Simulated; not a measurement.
Choice of functional: HgPd

```
Hg Pd
1.0
     3.06139    0.00000    0.00000
     0.00000    3.06139    0.00000
     0.00000    0.00000    3.77477
Hg Pd
1 1
Direct
  0.00000 0.00000 0.00000
  0.50000 0.50000 0.50000
```

Atom numbers follow the list: Hg1, Pd2.

The conventional cell has a = 3.061 Å, b = 3.061 Å, c = 3.775 Å, α = 90.00°, β = 90.00°, γ = 90.00°. Hg (atom 1) has 8 Pd at 2.87 Å and 4 Hg at 3.06 Å as nearest neighbours. Pd (atom 2) has 8 Hg at 2.87 Å and 4 Pd at 3.06 Å as nearest neighbours.

Structure from Materials Project entry mp-2685 (possibly hypothetical), not relaxed further.

Spin polarisation is left out, and whether a magnetic state lies lower isn't shown here.

No spin–orbit coupling, which matters for the heavy atoms here.

One fixed cell is solved with several functionals by LAPW (all electrons), scalar-relativistically. A positive pressure means that the functional wants a larger cell.

Numerical set-up: a Γ-centred 12×12×10 k mesh, Fermi–Dirac smearing of 0.08 eV, basis error target 0.5 meV/atom, no spin polarisation.

```
setting  P (GPa)  lowest level at Γ above −25 eV, from the valence-band top or, without a gap, the Fermi level (eV)
 r²SCAN        ?                                                                                              -9.64
    LDA        ?                                                                                              -9.42
 PBEsol    -5.55                                                                                              -9.41
    PBE     2.04                                                                                              -9.37
```

Question: Give the missing entry: row "LDA", column "P (GPa)".

Answer: -9.85.

Question: What belongs in the row "r²SCAN", column "P (GPa)"?

Answer: -1.42.

Run times: 4 timed runs behind this (inputs of 2 atoms) took 69 s to 1.8 min of wall time each, on one thread of Intel Xeon 6975P-C (Granite Rapids), where recorded. Launch command: `dft run input.yaml --threads 1 --pin off --max-ram 2048MiB --backend cpu --events-out ev --progress --plain --runs-dir out`. Some hosts were shared with other jobs. The program was a development build.
